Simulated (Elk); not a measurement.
## Deep levels in Tb

```xyz
1
Lattice="-2.0109 2.0109 2.0109 2.0109 -2.0109 2.0109 2.0109 2.0109 -2.0109" Properties=species:S:1:pos:R:3 pbc="T T T"
Tb    0.0000    0.0000    0.0000
```

The cell is the one relaxed in the Materials Project (mp-11446), not relaxed further here; entries there can be hypothetical.

Where the f shell is localised, expect the real compound to differ from this run without U.

Runs of this kind can end on a higher state of the open shell or of the magnetic order, so this needn't be the ground state of the method.

Theory: DFT, PBE, all-electron APW+lo, Dirac cores, scalar-relativistic bands (Elk 11.2.3 with local patches).

Sampling and basis: a Γ-centred 12×12×12 k mesh, Fermi–Dirac smearing of 0.0816 eV, R·Kmax = 8 on the mean sphere radius, lmax = 10, spin-polarised from start moments Tb up, ending with a cell moment of 5.89 μB; no run of a second program bears this one out, and levels, gaps and moments can depend on Elk's basis and start.

Levels are Kohn–Sham eigenvalues in eV below the Fermi level. Cores are solved by the Dirac equation on point nuclei, without Breit or QED terms; the bands are scalar-relativistic. These are initial-state values: measured binding energies are usually larger (except deep s levels of the heaviest atoms), while splittings and shifts carry over better.

List the core levels of Tb.

1s 51805.5, 2s 8582.8, 2p1/2 8155.5, 2p3/2 7408.8, 3s 1903.72, 3p1/2 1718.07, 3p3/2 1563.94, 3d3/2 1244.43, 3d5/2 1210.81, 4s 376.69, 4p1/2 303.94, 4p3/2 269.54, 4d3/2 149.77, 4d5/2 143.54.

What are the spin–orbit splittings of the core shells of Tb?

2p 746.7 eV, 3p 154.1 eV, 3d 33.6 eV, 4p 34.4 eV, 4d 6.2 eV.

Time and hardware: the Elk run behind this needed 2.6 min of wall time on one thread of Intel Xeon Platinum 8488C (Sapphire Rapids). Launch command: `OMP_NUM_THREADS=1 elk`. The host was shared, so the time is rough.
